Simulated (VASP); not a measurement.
# Band structure: which k mesh is enough?

VASP 6.6.1, band structure with PBE. Wanted: band energies at the path's corners within 0.02 eV; smallest gap over path and mesh within 0.01 eV.

For each material the setting was tightened step by step while the others stayed fixed. A value counts as enough if it and every tighter one keep the quantity within half of the tolerance of the tightest run.

| Material | Band energies at the path's corners: mesh (spacing, 1/Å) | Smallest gap over path and mesh: mesh (spacing, 1/Å) |
|---|---|---|
| Bi₂Se₃ (R-3m) | 6 × 6 × 6 (0.29) | > 6 × 6 × 6 (< 0.29) |
| GaAs (F-43m) | 6 × 6 × 6 (0.32) | 6 × 6 × 6 (0.32) |
| KTaO₃ (Pm-3m) | 5 × 5 × 5 (0.32) | 5 × 5 × 5 (0.32) |
| AlAs (F-43m) | 6 × 6 × 6 (0.32) | 6 × 6 × 6 (0.32) |
| RbBr (Fm-3m) | 3 × 3 × 3 (0.53) | 3 × 3 × 3 (0.53) |
| PbS (Cmcm) | 3 × 3 × 3 (0.53) | 5 × 5 × 4 (0.37) |
| AlN (P6_3/mmc) | 4 × 4 × 3 (0.55) | 4 × 4 × 3 (0.55) |
| KBr (Fm-3m) | 3 × 3 × 3 (0.55) | 3 × 3 × 3 (0.55) |

A ≤ means that even the loosest run tried was enough; a > means that the value before the tightest run was still off, so the need isn't settled.

The spacing is the largest over the three reciprocal axes, with the factor 2π.

Wall times: PBE relaxation (7 runs, 2 to 5 atoms), 15 min to 3.3 h each; PBE relaxation with spin-orbit coupling (2 atoms), 27 min. They ran on one MPI rank of various AMD EPYC and Intel Xeon processors. Launch command of the longest: `mpirun -np 1 vasp_std > vasp.out`. The times give a sense of scale, and aren't a controlled comparison. The hosts were shared, so the times are rough.
